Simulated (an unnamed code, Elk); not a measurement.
**TlBr: levels along high-symmetry lines**

```yaml
crystal:
  lattice:
    - [3.97000, 0.00000, 0.00000]
    - [0.00000, 3.97000, 0.00000]
    - [0.00000, 0.00000, 3.97000]
  atoms:
    - { symbol: Tl, position: [0.00000, 0.00000, 0.00000] }
    - { symbol: Br, position: [0.50000, 0.50000, 0.50000] }
```

Atoms are numbered in the order listed.

The conventional cell has a = 3.970 Å, b = 3.970 Å, c = 3.970 Å, α = 90.00°, β = 90.00°, γ = 90.00°. Tl (atom 1) has 8 Br at 3.44 Å as nearest neighbours. Around Br (atom 2) lie 8 Tl at 3.44 Å.

The cell is COD entry 9008793, as deposited and not checked against the literature; nothing was relaxed. It is an old determination, and later ones may differ.

No spin–orbit coupling, which matters for the heavy atoms here.

Computed with DFT, TB-mBJ exchange potential with LDA correlation, all-electron APW+lo, Dirac cores, scalar-relativistic bands in Elk 11.2.3 with local patches.

Settings: a Γ-centred 6×6×6 k mesh, Fermi–Dirac smearing of 0.0136 eV, R·Kmax = 8 on the mean sphere radius, lmax = 10, no spin polarisation; the unnamed code's LAPW agrees with Elk's plain run of this crystal within 0.15 eV in the gap (where the two part, Elk's levels and gaps are left out).

Points in fractions of the reciprocal vectors of this cell: Γ (0, 0, 0), X (0, 0.5, 0), M (0.5, 0.5, 0), R (0.5, 0.5, 0.5). The path joins them by straight lines in the order Γ–X–M–Γ–R–X–R–M; legs that retrace an earlier one aren't tabulated. Energies are in eV from the top of the valence band.

Problem. Metal or insulator at this level of theory?

Solution. An insulator or semiconductor: gap 2.74 eV, direct at X (0, 0.5, 0).

Problem. Tabulate bands 14 to 21, counted from the lowest band of the run, along the path.

Solution. 
| k (1/Å) | point | band 14 | band 15 | band 16 | band 17 | band 18 | band 19 | band 20 | band 21 |
| --- | --- | --- | --- | --- | --- | --- | --- | --- | --- |
| 0.00 | Γ | -10.38 | -3.93 | -1.58 | -1.58 | -1.58 | 7.48 | 7.48 | 7.98 |
| 0.26 |  | -10.38 | -4.29 | -1.48 | -1.48 | -1.27 | 5.91 | 7.54 | 7.54 |
| 0.53 |  | -10.38 | -4.88 | -1.27 | -1.27 | -0.55 | 3.81 | 6.75 | 6.75 |
| 0.79 | X | -10.37 | -5.15 | -1.16 | -1.16 | 0.00 | 2.74 | 6.39 | 6.39 |
| 0.99 |  | -10.38 | -5.01 | -1.53 | -1.15 | -0.28 | 3.18 | 6.15 | 6.56 |
| 1.19 |  | -10.38 | -4.61 | -2.24 | -1.12 | -1.03 | 4.11 | 5.80 | 7.04 |
| 1.38 |  | -10.35 | -3.94 | -2.80 | -2.03 | -1.10 | 5.06 | 5.61 | 7.73 |
| 1.58 | M | -10.33 | -3.10 | -3.01 | -3.01 | -1.08 | 5.57 | 5.57 | 8.17 |
| 1.86 |  | -10.37 | -4.13 | -2.83 | -1.51 | -1.11 | 4.74 | 5.72 | 7.52 |
| 2.14 |  | -10.40 | -4.50 | -2.35 | -1.26 | -0.48 | 4.41 | 6.13 | 7.15 |
| 2.42 |  | -10.38 | -4.25 | -1.82 | -1.47 | -1.00 | 6.11 | 6.75 | 7.56 |
| 2.70 | Γ | -10.38 | -3.93 | -1.58 | -1.58 | -1.58 | 7.48 | 7.48 | 7.98 |
| 2.98 |  | -10.39 | -4.23 | -1.70 | -1.70 | -0.94 | 6.49 | 6.84 | 6.84 |
| 3.25 |  | -10.39 | -4.39 | -1.95 | -1.95 | -0.40 | 5.49 | 5.79 | 5.79 |
| 3.52 |  | -10.39 | -3.95 | -2.15 | -2.15 | -1.07 | 4.44 | 4.44 | 5.77 |
| 3.80 |  | -10.35 | -2.92 | -2.21 | -2.21 | -1.86 | 3.33 | 3.33 | 4.17 |
| 4.07 | R | -10.33 | -2.20 | -2.20 | -2.20 | -2.12 | 2.90 | 2.90 | 2.90 |
| 4.30 |  | -10.34 | -2.68 | -2.27 | -2.12 | -2.02 | 3.12 | 3.31 | 3.77 |
| 4.52 |  | -10.36 | -3.64 | -2.30 | -1.89 | -1.62 | 3.75 | 4.11 | 5.64 |
| 4.74 |  | -10.38 | -4.46 | -2.03 | -1.57 | -1.00 | 4.17 | 4.72 | 7.17 |
| 4.97 |  | -10.38 | -4.97 | -1.50 | -1.28 | -0.33 | 3.29 | 5.80 | 6.84 |
| 5.19 | X | -10.37 | -5.15 | -1.16 | -1.16 | 0.00 | 2.74 | 6.39 | 6.39 |
| 6.31 | R | -10.33 | -2.20 | -2.20 | -2.20 | -2.12 | 2.90 | 2.90 | 2.90 |
| 6.57 |  | -10.33 | -2.44 | -2.44 | -2.44 | -1.95 | 3.48 | 3.48 | 3.84 |
| 6.84 |  | -10.34 | -2.91 | -2.84 | -2.84 | -1.40 | 4.76 | 4.76 | 6.09 |
| 7.10 | M | -10.33 | -3.10 | -3.01 | -3.01 | -1.08 | 5.57 | 5.57 | 8.17 |

Problem. What is the character of the state at the top of the valence band on the path?

Solution. Br p 49 %, Tl s 35 % inside the spheres, with 17 % between them (or in higher l).

Problem. What is the character of the state at the bottom of the conduction band on the path?

Solution. Tl p 33 %, Br s 7 % inside the spheres, with 59 % between them (or in higher l).

Wall times with 2 atoms in the input: unnamed code, 15 s on one thread (processor not recorded). Some hosts were shared, so the times are rough. The unnamed code was a development build.
